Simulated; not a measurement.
Density of states of VPt₂ (Immm, a = 2.742 Å, b = 3.823 Å, c = 8.417 Å, α = 90.00°, β = 90.00°, γ = 90.00°), in states per eV and primitive cell, averaged over bins of 0.3 eV. Computed with DFT PBE, scalar-relativistic, plane waves, PAW.

Cutoff 420 eV; k points 18×18×18 on the computed 3-atom cell (Γ-centred); Gaussian smearing, width 0.10 eV; no spin polarisation.

The cell is relaxed at this level. The states (both spins) are summed by tetrahedra on a 27×27×27 mesh at the self-consistent density. Energies are bin centres; the table starts no lower than −8 eV and ends at 6 eV, or lower where the solved bands end.

It is a metal at this level.

```tsv
E − E_F (eV)	total	Pt 5d	V 3d	Pt 6s	V 4s
-7.90	0.38	0.03	0.01	0.26	0.07
-7.60	0.49	0.05	0.01	0.34	0.07
-7.30	0.61	0.10	0.02	0.40	0.07
-7.00	0.69	0.17	0.03	0.41	0.07
-6.70	1.18	0.49	0.08	0.50	0.08
-6.40	2.32	1.43	0.18	0.59	0.10
-6.10	2.95	2.05	0.21	0.54	0.12
-5.80	3.81	2.97	0.29	0.36	0.15
-5.50	5.11	4.19	0.37	0.28	0.22
-5.20	4.37	3.69	0.31	0.19	0.13
-4.90	3.92	3.41	0.26	0.12	0.07
-4.60	3.25	2.86	0.20	0.07	0.06
-4.30	3.16	2.76	0.22	0.07	0.05
-4.00	3.44	2.90	0.27	0.11	0.09
-3.70	3.66	3.08	0.26	0.13	0.10
-3.40	4.47	3.68	0.44	0.11	0.12
-3.10	4.93	3.99	0.59	0.12	0.11
-2.80	4.22	3.36	0.54	0.13	0.09
-2.50	3.44	2.53	0.55	0.23	0.05
-2.20	3.85	2.96	0.56	0.19	0.04
-1.90	2.91	2.16	0.48	0.14	0.04
-1.60	2.88	1.94	0.67	0.12	0.04
-1.30	4.91	3.16	1.29	0.25	0.06
-1.00	4.06	2.17	1.43	0.19	0.08
-0.70	3.10	1.61	1.14	0.14	0.06
-0.40	2.41	0.79	1.29	0.08	0.07
-0.10	2.23	0.70	1.32	0.05	0.06
0.20	2.15	0.61	1.37	0.04	0.05
0.50	2.50	0.66	1.67	0.04	0.05
0.80	3.08	0.76	2.16	0.05	0.04
```

The columns after the total are the Löwdin projections on the occupied valence shells of the potentials. The rest of the total lies in shells that are empty in the free atom, which aren't projected, and between the atoms.

Spin-orbit coupling is left out, which matters for the bands of heavy elements.

A ferromagnetic start lost its moments in a first run, so spin was left out; other magnetic orders weren't tried.

Time and hardware: 3 timed runs behind this took 4.2 s to 2.9 min of wall time each, on one thread (processor not recorded). For example: PBE single point, 2.9 min. The program was a development build.
